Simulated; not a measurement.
Input and command of a plane-wave DFT calculation:

```yaml
crystal:
  lattice:
    - [3.1452826441, 0.0, 0.0]
    - [-1.572641322, 2.7238946719, 0.0]
    - [0.0, 0.0, 4.7910801062]
  atoms:
    - { symbol: Al, position: [0.0, 0.0, 0.99926377] }
    - { symbol: Ga, position: [0.6666666667, 0.3333333333, 0.49717421] }
    - { symbol: "N", position: [0.6666666667, 0.3333333333, 0.11180364] }
    - { symbol: "N", position: [0.0, 0.0, 0.62815839] }
basis:
  ecutwfc: 500
kpoints:
  mp_grid: { grid: [12, 12, 6] }
hamiltonian:
  xc: r2scan
scf:
  occupations: { method: gaussian, width: 0.05 }
output:
  forces: true
  stress: true
  eigenvalues: true
  write_density: true
  write_potential: true
  elf: true
  volumetric_format: npy
```

```bash
dft run input.yaml --threads 1 --pin off --max-ram 2560MiB --backend cpu --events-out ev --progress --plain --runs-dir out
```

Processor: Arm Neoverse V2, 1 thread, on a host shared with other jobs.

Task: Estimate time, memory and problem size.

Result: About 19 s on 1 thread of Arm Neoverse V2, with other jobs on the host, peak memory 0.46 GiB. It solves 17 bands at 100 k points (the mesh reduced by the symmetry that the task leaves, which can be less than the crystal's) with about 1061 plane waves, in 8 SCF iterations.
